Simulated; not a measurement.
## Structures of Ba2N: which is lowest?

Plane-wave DFT with scalar-relativistic PAW potentials, cutoff 420 eV, Γ-centred meshes chosen by cell and gap, Gaussian smearing with energies taken to zero width. Every cell was relaxed (cell and atoms) in a run of its own, within the symmetry of its start. Functional: PBEsol.

Relaxed structures (starts from databases or built by putting these elements on another compound's sites):
A. R-3m, 3 atoms in the computed cell, a = 3.925 Å, c = 22.491 Å; sites (symmetry × multiplicity) Ba 3m × 6, N -3m × 3; start: database
B. I4/mmm, 6 atoms in the computed cell, a = 4.746 Å, c = 14.068 Å; sites (symmetry × multiplicity) Ba 4mm × 4 + mmm. × 4, N 4mm × 4; start: built

**Question.** Rank them by energy. Could pressure change the order?

**Answer.**
| structure | group | E − E(lowest) (meV/atom) | V (Å³/atom) | gap on mesh (eV) |
| --- | --- | --- | --- | --- |
| A | R-3m | 0.0 | 33.34 | 0.00 |
| B | I4/mmm | 430 | 26.41 | 0.00 |

A is lowest, 430 meV/atom under B. B is denser by 6.92 Å³/atom, so pressure favours it: ΔE/ΔV, with ΔE in eV and 1 eV/Å³ = 160.2 GPa, gives about 10 GPa for equal enthalpy if both cells were rigid, a rough figure since the two compress differently. Other structures may lie lower than all of these, and vibrations aren't counted.

Spin-orbit coupling is left out, which matters for the bands of heavy elements. Spin polarisation was left out, and a magnetic state may lie lower.

Cost: of two timed runs behind this (PBEsol cell relaxation; inputs of 3 to 6 atoms), the shorter took 96 s of wall time and the longer 4.3 min, on one thread of Arm Neoverse V1 or Intel Xeon 6975P-C (Granite Rapids). Launch command of the longer: `dft run input.yaml --threads 1 --pin off --max-ram 2560MiB --backend cpu --events-out ev --progress --plain --runs-dir out`. The hosts were shared with other jobs. The program was a development build.
